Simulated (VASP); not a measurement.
Here is a VASP 6.6.1 calculation.

File INCAR:

```
PREC = Accurate
ENCUT = 600
EDIFF = 1E-7
ISMEAR = 0
SIGMA = 0.1
LREAL = F
LASPH = T
NELM = 60
ALGO = Normal
ISIF = 2
LWAVE = F
LCHARG = F
GGA = PS
```

File KPOINTS:

```
Automatic mesh
0
Gamma
  12 12 12
```

POSCAR

```
NbGa3
1.0
   -1.8965000000      1.8965000000      4.3524500000
    1.8965000000     -1.8965000000      4.3524500000
    1.8965000000      1.8965000000     -4.3524500000
Nb Ga
1 3
Direct
    0.0000000000      0.0000000000      0.0000000000
    0.5000000000      0.5000000000      0.0000000000
    0.7500000000      0.2500000000      0.5000000000
    0.2500000000      0.7500000000      0.5000000000
```

Potentials or basis: VASP PAW PBE potentials, release 64 (Nb_sv, Ga_d).

The run is started by

```sh
$ cat potpaw_PBE.64/Nb_sv/POTCAR potpaw_PBE.64/Ga_d/POTCAR > POTCAR
$ mpirun -np 1 vasp_std > vasp.out
```

**Question.** Predict the pressure.

**Answer.** -1.8 GPa.

**Question.** Estimate the band gap on the k mesh.

**Answer.** None (metal or under the smearing width).

Stress tensor (GPa, compression positive):
```
-1.94  0.00  0.00
 0.00 -1.94  0.00
 0.00  0.00 -1.39
```

Caveat: the PAW data sets were made with another functional, which shifts forces and pressure a little.

The PBEsol single point behind this (4 atoms in its input) took 5 min of wall time on one MPI rank of Intel Xeon 6975P-C (Granite Rapids). The host was shared, so the time is rough.
